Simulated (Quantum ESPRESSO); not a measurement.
KNbO3:

```
Nb K O
1.0
     3.99600    0.00000    0.00000
     0.00000    3.99600    0.00000
     0.00000    0.00000    4.06300
Nb K O
1 1 3
Direct
  0.50000 0.50000 0.50000
  0.00000 0.00000 0.01800
  0.00000 0.50000 0.54000
  0.50000 0.00000 0.54000
  0.50000 0.50000 0.04400
```

Measurements of this composition are mostly on another form, of space group No. 38.

```yaml
Program: Quantum ESPRESSO 7.5
Task: phonons
Functional: rev-vdW-DF2
Potentials_or_basis: PseudoDojo 0.4.1 SR PBE standard
Cutoff: 1143 eV
Density_cutoff: 4572 eV
k_mesh: 4 × 4 × 4, shifted
Occupations: fermi-dirac, width 0.05 eV
Spin: no spin polarisation
Mixing_beta: 0.5
Most_SCF_iterations: 120
SCF_threshold: 1e-09 Ry
```

The atoms were relaxed first, and the response was taken there.

```cif
data_structure
_symmetry_space_group_name_H-M 'P 1'
_symmetry_Int_Tables_number 1
_cell_length_a 3.9960
_cell_length_b 3.9960
_cell_length_c 4.0630
_cell_angle_alpha 90.000
_cell_angle_beta 90.000
_cell_angle_gamma 90.000
_cell_volume 64.88
loop_
_atom_site_label
_atom_site_type_symbol
_atom_site_fract_x
_atom_site_fract_y
_atom_site_fract_z
_atom_site_occupancy
Nb1 Nb 0.50000 0.50000 0.50496 1
K1 K 0.00000 0.00000 0.01894 1
O1 O 0.00000 0.50000 0.53784 1
O2 O 0.50000 0.00000 0.53784 1
O3 O 0.50000 0.50000 0.04243 1
```

The first run showed a gap, so the response started from a second, tighter run with fixed occupations.

**Question.** Where do the zone-centre optical modes lie?

**Answer.** E at 107i cm⁻¹ (IR and Raman); A1 at 183 cm⁻¹ (IR and Raman); E at 185 cm⁻¹ (IR and Raman); A1 at 259 cm⁻¹ (IR and Raman); B1 at 263 cm⁻¹ (Raman); E at 270 cm⁻¹ (IR and Raman); E at 488 cm⁻¹ (IR and Raman); A1 at 559 cm⁻¹ (IR and Raman). Polar modes are given without the macroscopic field (transverse values). Imaginary frequencies mark an instability of this cell.

Optical modes at Γ, degenerate ones joined, polar ones without the macroscopic field:
| cm⁻¹ | components | symmetry | active in | IR intensity, summed ((D/Å)²/amu) |
| --- | --- | --- | --- | --- |
| 107i | 2 | E | IR and Raman | 153.60 |
| 183 | 1 | A1 | IR and Raman | 0.80 |
| 185 | 2 | E | IR and Raman | 5.44 |
| 259 | 1 | A1 | IR and Raman | 34.95 |
| 263 | 1 | B1 | Raman | 0.00 |
| 270 | 2 | E | IR and Raman | 0.70 |
| 488 | 2 | E | IR and Raman | 39.52 |
| 559 | 1 | A1 | IR and Raman | 28.92 |

Caveat: some modes are imaginary.

Time and hardware: the rev-vdW-DF2 phonon run behind this needed 24 min (wall time) on one thread of Arm Neoverse V1. The host was shared with other jobs.
